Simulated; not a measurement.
# ThBr4: the cost of one run

Program: an electronic-structure code. Level of theory: reference: DFT r2SCAN, plane waves, PAW, scalar-relativistic, no spin polarisation. These are calculated values, not measurements.

**1. The structure to begin with**

It takes space group I4_1/amd (No. 141, tetragonal). Conventional cell: a = 9.090 Å, b = 9.090 Å, c = 8.058 Å, α = 90.00°, β = 90.00°, γ = 90.00°. Th (site symmetry -4m2) has 4 Br at 2.61 Å as nearest neighbours. Around Br (site symmetry m) lie 1 Th at 2.61 Å.

Coordinates:

```
CELL_PARAMETERS angstrom
-4.54488 4.54488 4.02916
4.54488 -4.54488 4.02916
4.54488 4.54488 -4.02916
ATOMIC_POSITIONS crystal
Th 0.00000 0.00000 0.00000
Th 0.75000 0.25000 0.50000
Br 0.19500 0.91700 0.27800
Br 0.66700 0.88900 0.22200
Br 0.63900 0.91700 0.72200
Br 0.66700 0.44500 0.77800
Br 0.55500 0.33300 0.22200
Br 0.08300 0.80500 0.72200
Br 0.11100 0.33300 0.77800
Br 0.08300 0.36100 0.27800
```

**2. Baseline**

File input.yaml:

```yaml
crystal:
  lattice:
    - [-4.544877, 4.544877, 4.029165]
    - [4.544877, -4.544877, 4.029165]
    - [4.544877, 4.544877, -4.029165]
  atoms:
    - { symbol: Th, position: [0.0, 0.0, 0.0] }
    - { symbol: Th, position: [0.75, 0.25, 0.5] }
    - { symbol: Br, position: [0.195, 0.917, 0.278] }
    - { symbol: Br, position: [0.667, 0.889, 0.222] }
    - { symbol: Br, position: [0.639, 0.917, 0.722] }
    - { symbol: Br, position: [0.667, 0.445, 0.778] }
    - { symbol: Br, position: [0.555, 0.333, 0.222] }
    - { symbol: Br, position: [0.083, 0.805, 0.722] }
    - { symbol: Br, position: [0.111, 0.333, 0.778] }
    - { symbol: Br, position: [0.083, 0.361, 0.278] }
  symmetry: { tolerance: 0.0003 }
kpoints:
  mp_grid: { grid: [3, 3, 3], shift: [0, 0, 0] }
magnetization:
  spin_polarized: false
scf:
  occupations: { method: fermi_dirac }
hamiltonian:
  pseudopotentials: { kind: paw }
  xc: r2scan
basis:
  ecutwfc: 500
output:
  forces: true
  stress: true
  eigenvalues: true
```

Launch:

```
$ dft run input.yaml --threads 1 --pin off --max-ram 2560MiB --backend cpu --events-out ev --progress --plain --runs-dir out
```

What time and memory should one allow on 1 thread of Intel Xeon Platinum 8259CL at 2.50GHz (Skylake/Cascade Lake), shared host?

About 21 s, with a peak of 1.6 GiB.
